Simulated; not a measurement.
Runs of the program on Mg3Sb2. It takes space group P-3m1 (No. 164, trigonal). Conventional cell: a = 4.582 Å, b = 4.582 Å, c = 7.244 Å, α = 90.00°, β = 90.00°, γ = 120.00°. Sb (site symmetry 3m) has 7 Mg at 2.82 to 3.15 Å as nearest neighbours. Around Mg (site symmetry -3m) lie 6 Sb at 3.15 Å. Mg (site symmetry 3m) is surrounded by 4 Sb at 2.82 to 2.86 Å.

```tsv
task	level	cell	k mesh	cutoff (eV)	smearing	points for each segment of the path	level	run kind	gap on the mesh (eV)	pressure (GPa)	V0 of scaled cells (Å³/atom)	B0 (GPa)	largest force (eV/Å)
band structure	r2SCAN	as given	7 × 7 × 4	500	fermi-dirac 0.05 eV	14	-	-	(b)	0.0	-	-	0.34
equation of state	r2SCAN	as given	7 × 7 × 4	500	fermi-dirac 0.05 eV	-	-	-	-	-	(a)	48	-
equation of state	PBEsol	as given	7 × 7 × 4	420	fermi-dirac 0.05 eV	-	-	-	-	-	26.05	46	-
band structure	PBEsol	as given	6 × 6 × 4	420	fixed	-	pbesol	scf	0.27	-0.5	-	-	0.45
band structure	PBE0	as given	6 × 6 × 4	420	fixed	-	pbe0	scf	1.30	-	-	-	0.38
band structure	LDA	as given	7 × 7 × 4	420	fermi-dirac 0.05 eV	14	-	-	0.30	-2.0	-	-	0.35
relaxation of cell and atoms	BLYP	relaxed	7 × 7 × 4	420	fermi-dirac 0.05 eV	-	-	-	0.30	0.0	-	-	-
band structure	PBEsol	as given	7 × 7 × 4	420	fermi-dirac 0.05 eV	14	-	-	0.36	-0.5	-	-	0.45
```

Alike in all rows: potentials or basis built-in PAW; no spin polarisation.

Question: Fill in the values left out.

Answer: (a) 26.36; (b) 0.79.

Caveats: the PAW data sets come from PBE, with cores solved anew for the run's functional, which leaves a small shift of forces and pressure; spin-orbit coupling is left out, which moves the levels of the heavy elements (some runs); the k mesh misses the band edges, so the gap on the mesh is wider than the one along the path (some runs); the cell was scaled at fixed shape and fractional positions, which overstates the stiffness of a crystal with free parameters, most of all of layers and chains (some runs); the potentials were made for another functional, which shifts forces and pressure (some runs); odd divisions of the mesh miss points on the zone boundary, where band edges often lie, so the gap on the mesh can be too wide (some runs); the plane-wave basis is chosen anew once the cell has moved, so the energies of steps on either side of that aren't comparable (some runs).

A k mesh can miss the band edges, and the runs leave out spin-orbit coupling on Sb.

Not every run made on this cell is shown here.

Wall-clock times with 5 atoms in the input: PBEsol band structure (2 runs), 2.4 to 15 s each on 2 threads; LDA band structure, 20 s on 2 threads; PBEsol equation of state, 38 s on one thread; r2SCAN band structure, 40 s on 2 threads; BLYP cell relaxation, 45 s on one thread; PBE0 band structure, 50 s on one NVIDIA H100 GPU, with 2 threads; r2SCAN equation of state, 66 s on one thread. They ran on 1 to 2 threads of various AMD EPYC, Arm Neoverse and Intel Xeon processors, plus one NVIDIA H100 GPU for one of the runs. The times give a sense of scale, and aren't a controlled comparison. The hosts were shared, and the program was a development build.
